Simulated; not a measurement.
**Epitaxial strain in RhPb: moduli and critical thickness**

Computed with DFT r2SCAN, scalar-relativistic, plane waves, PAW. Settings: 500 eV cutoff, 6×6×8 k-mesh, Gaussian smearing of 0.10 eV, no spin polarisation.

The relaxed crystal:

```
CELL_PARAMETERS angstrom
5.70485 0.00000 0.00000
-2.85243 4.94055 0.00000
0.00000 0.00000 4.45926
ATOMIC_POSITIONS crystal
Rh 0.50000 0.00000 0.00000
Rh 0.50000 0.50000 0.00000
Rh 0.00000 0.50000 0.00000
Pb 0.33333 0.66667 0.50000
Pb 0.66667 0.33333 0.50000
Pb 0.00000 0.00000 0.00000
```

The a-b plane is strained alike in both directions, as on a substrate, while c and the atoms relax within the symmetry that the strain leaves. Stress is positive in compression; energies are free energies at the smearing used, per atom. In a metal the modulus and the response of c depend on the k mesh and the smearing, and in simple metals such as Al they can be off by tens of per cent.

Spin–orbit coupling is left out, which can shift energies with elements as heavy as these.

| strain (%) | c (Å) | σ in plane (GPa) | ΔE (meV/atom) |
| --- | --- | --- | --- |
| -6.0 | 4.6582 | 21.73 | 152.08 |
| -4.0 | 4.5804 | 13.15 | 63.04 |
| -2.0 | 4.5161 | 5.84 | 14.46 |
| +0.0 | 4.4593 | 0.00 | 0.00 |
| +2.0 | 4.4024 | -4.45 | 12.19 |
| +4.0 | 4.3448 | -7.82 | 45.09 |
| +6.0 | 4.2814 | -10.03 | 93.10 |

Q: Get the biaxial modulus twice, from the stresses and from the energies of the innermost pair.

A: From stress: M = −Δσ/Δε = (5.84 − (-4.45)) / 0.040 = 257 GPa. Two in-plane directions each store σε/2, so the energy density is Mε²: M = (mean ΔE)/(V ε²) = 13.32 meV / (20.947 Å³ × 0.020²) × 0.16022 GPa Å³/meV = 255 GPa. The two agree.

Q: How well does Mε², with M from the stresses, predict the outermost points?

A: 121.1 meV predicted against 152.1 computed at -6.0 %; 121.1 meV predicted against 93.1 computed at +6.0 %. Compression costs more than stretching, the usual sign of bonds that stiffen as they shorten.

Q: How does c respond, and up to what thickness can a film with 1 % or 2 % misfit stay coherent on a thick substrate?

A: c answers with ε_c = −0.64 ε. In an isotropic solid that ratio is 2ν/(1 − ν), so ν = r/(2 + r) = 0.24. A film of thickness h stores Mε²h per area, 25.7 mJ/m² per nm at 1 %. The Matthews–Blakeslee balance for pure edge misfit dislocations, h = b/(8πf(1 + ν)) × (ln(h/b) + 1), with b taken as the in-plane vector a = 5.70 Å, solved by iteration, gives 6.2 nm at f = 1 % and 2.1 nm at 2 %. This is an isotropic estimate in which the moduli cancel; the real Burgers vector, glide system, anisotropy and slow kinetics can shift it by a factor of a few, mostly upward.

Wall times with 6 atoms in the input, where recorded: r2SCAN single point, 13 s; r2SCAN cell relaxation (6 runs), 58 to 73 s each. They ran on one thread of Intel Xeon 6975P-C (Granite Rapids). Launch command: `dft run input.yaml --threads 1 --pin off --max-ram 2560MiB --backend cpu --events-out ev --progress --plain --runs-dir out`. Each time covers all that its run computed. The hosts were shared, and the program was a development build.
